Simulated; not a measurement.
# Where the states of LaZn5 lie

Space group P6/mmm (No. 191). a = 5.465 Å, b = 5.465 Å, c = 4.257 Å, α = 90.00°, β = 90.00°, γ = 120.00°
```csv
atom,site,symmetry,x,y,z
La,1a,6/mmm,0.0000,0.0000,0.0000
Zn,2c,-6m2,0.3333,0.6667,0.0000
Zn,3g,mmm,0.5000,0.0000,0.5000
```

The runs use the primitive cell with vectors (5.465, 0.000, 0.000), (-2.733, 4.733, 0.000), (0.000, 0.000, 4.257) Å, to which the k mesh refers.

It takes space group P6/mmm (No. 191, hexagonal). Conventional cell: a = 5.465 Å, b = 5.465 Å, c = 4.257 Å, α = 90.00°, β = 90.00°, γ = 120.00°. La (site symmetry 6/mmm) has 18 Zn at 3.16 to 3.46 Å as nearest neighbours. Zn (site symmetry -6m2) has 6 Zn at 2.65 Å as nearest neighbours. Zn (site symmetry mmm) has 8 Zn at 2.65 to 2.73 Å as nearest neighbours.

The cell is a measured one (Crystallography Open Database entry 2233312); the temperature and pressure of the measurement aren't taken into account, and nothing was relaxed.

No spin–orbit coupling, which matters for the heavy atoms here.

Theory: DFT, PBE, all-electron LAPW, scalar-relativistic.

The runs use a Γ-centred 7×7×8 k mesh, Fermi–Dirac smearing of 0.08 eV, basis error target 1 meV/atom, no spin polarisation.

States per eV and cell, averaged over 0.4 eV, from -9.4 to 2.8 eV, with energies (bin centres) from the Fermi level; empty bins are left out. The partial columns, the largest 4 alone, are projections on Löwdin-orthogonalised atomic shells (those that the program's projection atoms carry: the occupied ones and, for some elements, an empty d or f shell; other empty shells have no column), summed over atoms of an element. Weights on diffuse s and p shells depend on that basis and aren't pure angular character.

```csv
E (eV),total,Zn 3d,La 4f,Zn 4s,La 5d
-9.3,0.10,0.02,0.00,0.06,0.00
-8.9,0.64,0.19,0.00,0.36,0.01
-8.5,1.84,0.93,0.00,0.80,0.02
-8.1,7.04,5.77,0.00,1.09,0.12
-7.7,34.42,33.26,0.02,0.74,0.22
-7.3,33.94,32.93,0.01,0.55,0.15
-6.9,45.04,44.10,0.01,0.63,0.12
-6.5,6.31,5.25,0.00,0.86,0.10
-6.1,1.80,0.52,0.00,1.00,0.18
-5.7,1.15,0.23,0.00,0.70,0.13
-5.3,1.56,0.23,0.01,0.99,0.19
-4.9,0.76,0.09,0.00,0.49,0.10
-4.5,0.90,0.08,0.01,0.62,0.09
-4.1,1.10,0.09,0.01,0.69,0.12
-3.7,1.46,0.10,0.01,0.80,0.18
-3.3,1.73,0.11,0.01,0.93,0.25
-2.9,1.82,0.12,0.01,1.00,0.36
-2.5,1.62,0.08,0.02,0.74,0.41
-2.1,2.41,0.11,0.02,0.99,0.67
-1.7,2.14,0.08,0.03,0.72,0.71
-1.3,1.88,0.05,0.04,0.44,0.67
-0.9,3.46,0.06,0.09,0.35,1.34
-0.5,2.42,0.04,0.09,0.18,0.94
-0.1,2.62,0.04,0.14,0.22,1.07
0.3,2.30,0.04,0.17,0.18,1.02
0.7,2.14,0.04,0.34,0.30,0.87
1.1,3.22,0.05,0.76,0.37,1.19
1.5,6.30,0.05,3.72,0.38,1.12
1.9,23.14,0.05,20.96,0.14,0.98
2.3,7.43,0.03,4.94,0.24,1.39
2.7,5.02,0.04,1.80,0.68,1.36
```

(1) Which of the resolved shells contributes most within 0.3 eV of the Fermi level?

(2) Where is the centre of the filled Zn 3d states between -14 eV and the top of the filled states?

Results:

(1) La 5d, with 40 % of all states there; Zn 4s follows with 8 %.

(2) -7.24 eV from the Fermi level.

The run behind this (6 atoms in its input) needed 77 s of wall time on 2 threads (processor not recorded). The program was a development build.
